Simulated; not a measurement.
# Core-level photoemission in BH3

Cell: a computed structure from the Materials Project (it need not be an observed phase), taken as it stands, repeated to a supercell; a hole's nearest image is 6.2 Å away.

Space group P2_1/c (No. 14); a = 4.2906, b = 6.1891, c = 6.1933 Å, β = 116.54°.

```csv
site,Wyckoff,site symmetry,x,y,z
B1,4e,1,0.8575,0.4562,0.3554
H9,4e,1,0.6132,0.3488,0.3287
H17,4e,1,0.9122,0.5048,0.1896
H25,4e,1,0.1411,0.3686,0.5241
```

One atom of each set is listed; the run and its k-mesh use a cell of 32 atoms with edges of 7.53, 7.53, 6.19 Å.

Level of theory: DFT, PBE, plane waves and PAW, scalar-relativistic, 420 eV cutoff, Γ-centred 3×3×4 k-points, fixed occupations.

Each value is a total-energy difference between the cell with one core hole and the ground state (ΔSCF), counted from the top of the valence band. The valence electrons get no spin in the cell with the hole, so they can't polarise against the unpaired core electron; that puts absolute values high, by some tenths of an eV and in some cases by about 1 eV. The periodic images are corrected with the calculated ε∞ = 2.16, 2.17, 2.38.

Q: Give the B 1s lines of each distinct site.

A: 

```tsv
line	atom	first shell	E_B (eV)
B 1s	1	4 H at 1.19–1.32 Å, 1 B at 1.74 Å	186.7
```

The program doubts some values: the potential far from the hole hasn't levelled off. Absolute PBE values can be off by an eV or more. Multiplets, satellites and widths aren't calculated.

The run behind this (32 atoms in its input) took 53 s of wall time on one thread of Arm Neoverse V2. Launch command: `dft run input.yaml --threads 1 --pin off --max-ram 2560MiB --backend cpu --events-out ev --progress --plain --runs-dir out`. The host was shared, and the program was a development build.
